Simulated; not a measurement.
TaRu:

```
Ta Ru
1.0
     1.65412   -2.34161    0.00000
     1.65412    2.34161    0.00000
     0.00000    0.00000    4.16242
Ta Ru
1 1
Direct
  0.50000 0.50000 0.50000
  0.00000 0.00000 0.00000
```

The cell comes from a database or a generator and needn't be the stable form of this composition.

Base run:

* Program: an electronic-structure code
* Functional: LDA
* Potentials or basis: all-electron LAPW, scalar-relativistic
* Cutoff: 296 eV (chosen from the basis error)
* Basis error allowed: 0.001 eV/atom
* k mesh: 10 × 10 × 7
* Occupations: fermi-dirac, width 0.05 eV
* Spin: no spin polarisation

Its results: pressure -13.9 GPa.

Problem. The run is repeated on the same cell with these changes: functional from LDA to PBEsol. What comes out?

Solution. Pressure -8.7 GPa.

PBEsol binds less tightly than LDA, so the same cell stands under more pressure.

Time and hardware: of two timed runs behind this (inputs of 2 atoms), the shorter took 83 s of wall time and the longer 84 s, on one thread of Intel Xeon Platinum 8259CL (Skylake/Cascade Lake). The hosts were shared, so the times are rough. The program was a development build.
